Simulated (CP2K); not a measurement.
**AlPt3 in CP2K: the effect of functional**

The system is AlPt3.

```
Pt Al
1.0
     3.88993    0.00000    0.00000
     0.00000    3.88993    0.00000
     0.00000    0.00000    3.88993
Pt Al
3 1
Direct
  0.50000 0.00000 0.50000
  0.50000 0.50000 0.00000
  0.00000 0.50000 0.50000
  0.00000 0.00000 0.00000
```

The cell comes from a database or a generator and needn't be the stable form of this composition.

Alike in all runs:

```yaml
Program: CP2K 2026.2
Task: atomic charges
Potentials_or_basis: POTENTIAL_UZH Pt GTH-PBE-q18, Al GTH-PBE-q3; TZVP-MOLOPT-PBE-GTH basis
Density_cutoff: 9184 eV
k_mesh: 7 × 7 × 7
Occupations: fermi-dirac, width 0.05 eV
Spin: no spin polarisation
```

**Question.** One run gave: pressure 16.3 GPa. Which functional did it use?
A. BLYP
B. BEEF-vdW
C. vdW-DF-cx
D. LDA
E. r2SCAN

**Answer.** A.

| functional | pressure (GPa) |
| --- | --- |
| LDA | -5.7 |
| PBEsol | -2.4 |
| BEEF-vdW | 8.6 |
| BLYP | 16.3 |
| vdW-DF-cx | -0.5 |
| r2SCAN | 0.6 |

Caveats: the potentials were made for another functional, which shifts forces and pressure; the basis of atomic orbitals isn't converged, which shifts pressures, moduli and gaps.

Runs at the PBE level aren't shown here.

Timing: 6 timed runs behind this (inputs of 4 atoms) took 66 s to 2.6 min of wall time each (median 70 s), on one thread of Arm Neoverse V2. Launch command: `OMP_NUM_THREADS=1 cp2k.psmp -i alpt3_charges.inp -o alpt3_charges.out`. The hosts were shared with other jobs, which can slow a run.
